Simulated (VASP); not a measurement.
Input of a VASP 6.6.1 run:

Contents of INCAR:

```
SYSTEM = Sb2O3
ALGO = Normal
BPARAM = 11.95
CPARAM = 0.0093
EDIFF = 1E-7
EDIFFG = -0.005
ENCUT = 600
IBRION = 2
ISIF = 3
ISMEAR = 0
IVDW_NL = 2
KPAR = 4
LASPH = .True.
LCHARG = .False.
LMIXTAU = .True.
LREAL = .False.
LUSE_VDW = .True.
LWAVE = .False.
METAGGA = R2SCAN
NELM = 80
NSW = 90
PREC = Accurate
SIGMA = 0.03
```

File KPOINTS:

```
k-points
0
Gamma
  4 4 4
  0 0 0
```

Contents of POSCAR:

```
Sb2O3                                   
1.0
    0.0000000000      5.5142447546      5.5142447546
    5.5142447546      0.0000000000      5.5142447546
    5.5142447546      5.5142447546      0.0000000000
  Sb              O             
     8    12
Direct
     0.8829307347702475    0.8829307347702475    0.8829307347702475
     0.8987922043107495    0.3670692652297525    0.3670692652297525
     0.8829307347702475    0.8829307347702475    0.3512077956892506
     0.3670692652297525    0.8987922043107495    0.3670692652297525
     0.3512077956892506    0.8829307347702475    0.8829307347702475
     0.3670692652297525    0.3670692652297525    0.3670692652297525
     0.8829307347702475    0.3512077956892506    0.8829307347702475
     0.3670692652297525    0.3670692652297525    0.8987922043107495
     0.8114442475375681    0.1885557524624321    0.1885557524624321
     0.4385557524624321    0.0614442475375679    0.4385557524624321
     0.1885557524624321    0.8114442475375681    0.8114442475375681
     0.0614442475375679    0.4385557524624321    0.0614442475375679
     0.1885557524624321    0.8114442475375681    0.1885557524624321
     0.4385557524624321    0.4385557524624321    0.0614442475375679
     0.8114442475375681    0.1885557524624321    0.8114442475375681
     0.0614442475375680    0.0614442475375680    0.4385557524624321
     0.4385557524624321    0.0614442475375679    0.0614442475375679
     0.1885557524624321    0.1885557524624321    0.8114442475375681
     0.0614442475375679    0.4385557524624321    0.4385557524624321
     0.8114442475375681    0.8114442475375681    0.1885557524624321
```

Potentials or basis: VASP PAW PBE potentials, release 64 (Sb, O).

The run is started by

```sh
$ cat potpaw_PBE.64/Sb/POTCAR potpaw_PBE.64/O/POTCAR > POTCAR
$ mpirun -np 4 vasp_std > vasp.out
```

Predict the relaxed volume.

16.81 Å³/atom.

Estimate the space group after relaxing (to 0.05 Å).

Fd-3m (No. 227).

What does it give for the relaxed cell?

a = 7.805 Å, b = 7.805 Å, c = 7.805 Å, α = 60.00°, β = 60.00°, γ = 60.00°.

Final structure:
```
Sb O
1.0
     0.00000    5.51887    5.51887
     5.51887    0.00000    5.51887
     5.51887    5.51887    0.00000
Sb O
8 12
Direct
  0.88305 0.88305 0.88305
  0.89914 0.36695 0.36695
  0.88305 0.88305 0.35086
  0.36695 0.89914 0.36695
  0.35086 0.88305 0.88305
  0.36695 0.36695 0.36695
  0.88305 0.35086 0.88305
  0.36695 0.36695 0.89914
  0.81151 0.18849 0.18849
  0.43849 0.06151 0.43849
  0.18849 0.81151 0.81151
  0.06151 0.43849 0.06151
  0.18849 0.81151 0.18849
  0.43849 0.43849 0.06151
  0.81151 0.18849 0.81151
  0.06151 0.06151 0.43849
  0.43849 0.06151 0.06151
  0.18849 0.18849 0.81151
  0.06151 0.43849 0.43849
  0.81151 0.81151 0.18849
```

Caveat: the PAW data sets were made with another functional, which shifts forces and pressure a little.

Cost: the VASP run behind this (20 atoms in its input) took 42 min of wall time on 4 MPI ranks of AMD EPYC 9R45 (Zen 5). The host was shared with other jobs.
